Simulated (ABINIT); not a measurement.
Wanted: the native input for an ABINIT 10.8.3 (patched build) run.

```
Task                : single point
Functional          : BLYP
Potentials or basis : JTH PAW PBE v2.0
Cutoff              : 544 eV
k mesh              : 10 × 5 × 9
Occupations         : fermi-dirac, width 0.05 eV
Spin                : no spin polarisation
Fine-grid cutoff    : 1088.46 eV
```

Crystal: GaAs.

```
As Ga
1.0
     2.67506    0.00000    0.00000
     0.00000    5.26948    0.00000
     0.00000    0.00000    2.82210
As Ga
1 1
Cartesian
  0.0000 0.0000 0.0017
  0.0000 2.6347 1.8326
```

Measurements of this composition are mostly on another form, of space group No. 216.

These files were run (other wordings do the same):

run.abi

```
pp_dirpath "./"
pseudos "As.GGA_PBE-JTH.xml, Ga.GGA_PBE-JTH.xml"

acell 5.0551364361 9.9578702397 5.3329960963
rprim
     1.0000000000     0.0000000000     0.0000000000
     0.0000000000     1.0000000000     0.0000000000
     0.0000000000     0.0000000000     1.0000000000
ntypat 2
znucl 33 31
natom 2
typat 1 2
xred
     0.0000000000     0.0000000000     0.0006130000
     0.0000000000     0.5000000000     0.6493870000
chkprim 0
chksymtnons 0
tolsym 1.0e-6

ecut 544.227725 eV
pawecutdg 40.0
pawxcdev 0

kptopt 1
ngkpt 10 5 9
nshiftk 1
shiftk 0.0 0.0 0.0

ixc -106131

nband 18
occopt 3
tsmear 0.05 eV

nstep 100
tolvrs 1.0e-9

iomode 3
prtwf 0
prtden 0
prteig 0
prtebands 0
enunit 2
```

Potentials or basis: JTH PAW PBE v2.0.

Run with:

```bash
$ abinit run.abi > log 2>&1
```

Results of the run:

The pressure is 5.7 GPa, the largest force is 0.091 eV/Å and the band gap on the k mesh is none (metal or under the smearing width). The valence electrons inside the program's atomic spheres are As 12.59; Ga 11.03.

Caveat: the PAW data sets were made with another functional, which shifts forces and pressure a little.

It took 62 s on 1 thread of Arm Neoverse V1, with other jobs on the host, peak memory 0.14 GiB.
